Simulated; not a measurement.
## CoPdO$_{2}$: input and output

Input file of the program:

```yaml
crystal:
  lattice:
    - [1.42315191, 0.82165638, 5.96273138]
    - [-2.84630382, 1.64331276, 11.92546276]
    - [0.0, -1.64331276, 5.96273138]
  atoms:
    - { symbol: Pd, position: [0.0, 0.0, 0.0] }
    - { symbol: Pd, position: [0.0, 0.5, 0.0] }
    - { symbol: Co, position: [0.5, 0.25, 0.5] }
    - { symbol: Co, position: [0.5, 0.75, 0.5] }
    - { symbol: O, position: [0.11215, 0.056075, 0.11215] }
    - { symbol: O, position: [0.11215, 0.556075, 0.11215] }
    - { symbol: O, position: [0.88785, 0.443925, 0.88785] }
    - { symbol: O, position: [0.88785, 0.943925, 0.88785] }
kpoints:
  mp_grid: { grid: [7, 4, 7], shift: [0, 0, 0] }
  band_path:
    path:
      - [0.0, 0.0, 0.0]
      - [0.5, 1.0, 0.5]
      - [0.82067426, 0.35865117, 0.50000015]
      - [0.49999992, -0.35865148, 0.17932582]
      - [0.49999992, -1.5e-07, 1.5e-07]
      - [0.0, 0.0, 0.0]
      - [0.33966275, -0.67932582, 1.6e-07]
      - [0.66033709, -1.5e-07, 0.33966298]
      - [0.49999996, -8.0e-08, 0.50000008]
      - [0.0, 0.0, 0.0]
    npoints: 6
magnetization:
  spin_polarized: true
scf:
  occupations: { method: fermi_dirac, width: 0.0187 }
  lower_state_search: "off"
  max_iter: 200
hamiltonian:
  pseudopotentials: { kind: paw }
  xc: pbe
  hubbard:
    projectors: all-electron-ortho-atomic
    sites: [{ species: Co, l: d, u_eff: 4.91 }]
basis:
  ecutwfc: 420
  fft_grid_basis: typed
output:
  forces: true
  stress: true
  eigenvalues: true
  bader: true
  populations: true
  elf: true
  write_potential: true
  volumetric_format: npy
  dos:
    e_range: [-12, 8]
    de: 0.05
    projected: { site_lists: { Co: [Co], O: [O], Pd: [Pd] } }
checkpoint:
  read: saved_state
```

The run starts from an earlier solution of this cell. The state carries no moments; the state need not be the lowest.

Parts of the output:

```
Magnetization: 0.0000 μB (47.0000 up, 47.0000 down)
Absolute magnetization: 0.0000 μB (∫|ρ↑−ρ↓|)
Spin contamination: 0.0000 ħ² per cell (⟨S²⟩ above its minimum at these occupations)
Per-site moments (μB) at R_I (Å): [(0.0, 0.8275), (0.0, 0.8275), (0.0, 0.7882), (0.0, 0.7882), (0.0, 0.7882), (0.0, 0.7882), (0.0, 0.7882), (0.0, 0.7882)]
Free energy (F): -26459.4543 eV
Harris-Foulkes:  -26459.4543 eV  (|F-HF|=8.88e-10)
Internal energy: -26459.4511 eV  (E = F + TS)
E sigma→0 (E₀):  -26459.4527 eV
Entropy (-TS):   -0.0032 eV (-0.402 meV/atom)
Fermi energy:    14.5048 eV
--- Per-component energies (eV) ---
  E_band       = -1040.2756
  E_kinetic    = 2624.0022
  E_local      = -12110.2399  (includes V_loc(G=0)·N_el)
  E_nonlocal   = 1535.5185
  E_hartree    = 4951.7361
  E_xc         = -945.7782
  E_vxc        = -1204.2384  (∫ρ·V_xc dr)
  E_hubbard    = 4.7340  (on-site DFT+U / exact-exchange correction)
  E_vhub       = -26.5689  (the Hubbard potential's part of the band-sum identity)
  E_paw        = -11155.2847  (= ΣΔE_a)
  E_vpaw       = -1762.2313  (= ΣTr[D̂ρ^β])
  E_aug_tail   = 0.0099  (compensation charges beyond the density's cutoff)
  E_ewald      = -11364.1491
  E_smearing   = -0.0032  (= −TS)
--- Forces (eV/Å), atoms counted from 1 ---
  atom   1  Pd     0.0000     0.0000     0.0000
  atom   2  Pd     0.0000     0.0000     0.0000
  atom   3  Co     0.0000     0.0000     0.0000
  atom   4  Co     0.0000     0.0000     0.0000
  atom   5  O      0.0088    -0.0051    -0.1427
  atom   6  O      0.0088    -0.0051    -0.1427
  atom   7  O     -0.0088     0.0051     0.1427
  atom   8  O     -0.0088     0.0051     0.1427
--- Stress (GPa, compression-positive) ---
        3.8544      -0.5298       0.0199
       -0.5298       3.2426      -0.0115
        0.0199      -0.0115       0.6330
  P = ⅓ Tr σ = 2.5767 GPa (25.767 kbar)
--- Löwdin populations: 8 sites ---
  site symbol       q [e]    m [muB]
     0     Pd     17.0458     0.0000
     1     Pd     17.0458     0.0000
     2     Co     15.9105     0.0000
     3     Co     15.9105     0.0000
     4      O      6.7942     0.0000
     5      O      6.7942     0.0000
     6      O      6.7942     0.0000
     7      O      6.7942     0.0000
  spilling = 0.0097 (of n_electrons = 94.0000)
--- Bader charges: 8 sites ---
  site symbol  charge [e]  shift [e]    m [muB]
     0     Pd      0.4621     0.0015     0.0000
     1     Pd      0.4621     0.0015     0.0000
     2     Co      1.4164     0.0062     0.0000
     3     Co      1.4164     0.0062     0.0000
     4      O     -0.9392     0.0039     0.0000
     5      O     -0.9392     0.0039     0.0000
     6      O     -0.9392     0.0039     0.0000
     7      O     -0.9392     0.0039     0.0000
```

Origin: a database entry at a rescaled volume. Caveats: the input typed no starting moments; the k mesh is coarse if the cell is a metal.

The run behind this (8 atoms in its input) took 94 s on one thread (processor not recorded). The program was a development build.
